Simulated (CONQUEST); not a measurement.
A run of CONQUEST 1.3:

File Conquest_input:

```
IO.Title Te2W
IO.Coordinates coords.dat
IO.FractionalAtomicCoords T
IO.Iprint 2
IO.Iprint_init 1
General.NumberOfSpecies 2
General.PseudopotentialType hamann
AtomMove.TypeOfRun static
AtomMove.FullStress T
Grid.GridCutoff 120
DM.SolutionMethod diagon
Diag.MPMesh T
Diag.GammaCentred T
Diag.MPMeshX 4
Diag.MPMeshY 3
Diag.MPMeshZ 1
Diag.kT 0.00183747
minE.SCTolerance 1e-6
Basis.MultisiteSF T
Multisite.LFD T
Multisite.Smear T
SC.MaxIters 100
IO.AtomChargeOutput T
SC.KerkerPreCondition T
SC.KerkerFactor 0.3
SC.LinearMixingFactor 0.3
%block ChemicalSpeciesLabel
1 183.850 W
2 127.600 Te
%endblock
%block W
Atom.NumberOfSupports 10
Atom.MultisiteRange 12
Atom.LFDRange 12
%endblock
%block Te
Atom.NumberOfSupports 9
Atom.MultisiteRange 12
Atom.LFDRange 12
%endblock
```

Contents of coords.dat:

```
    6.6064825317     0.0000000000     0.0000000000
    0.0000000000    11.8712595149     0.0000000000
    0.0000000000     0.0000000000    26.5884465735
12
  0.0013770000   0.8991750000   0.5007810000 1 T T T
  0.4929930000   0.0983600000   0.0040700000 1 T T T
  0.4952280000   0.5477250000   0.5132820000 1 T T T
  0.9938170000   0.4582850000   0.0152040000 1 T T T
  0.5108430000   0.7953460000   0.3602030000 2 T T T
  0.9974260000   0.2022470000   0.8612280000 2 T T T
  0.0045760000   0.8524430000   0.1109210000 2 T T T
  0.4905950000   0.1572640000   0.6089350000 2 T T T
  0.4914890000   0.3507680000   0.1542960000 2 T T T
  0.0007510000   0.6515890000   0.6520700000 2 T T T
  0.0052190000   0.2997510000   0.4043220000 2 T T T
  0.5038140000   0.7069870000   0.9024180000 2 T T T
```

Potentials or basis: PseudoDojo NC PBE, DZP, multi-site functions of range 12 bohr, grid cutoff 120 Ha.

The run is started by

```bash
$ OMP_NUM_THREADS=1 Conquest
```

Hardware: 1 thread of Intel(R) Xeon(R) Platinum 8488C (Sapphire Rapids), on a shared host.

Task: Estimate the wall time of this run.

Result: Run time: 4.7 min on 1 thread of Intel(R) Xeon(R) Platinum 8488C (Sapphire Rapids) (shared host), peak memory 2.7 GiB. Counts: scf iterations 14, k points 7, basis 220.
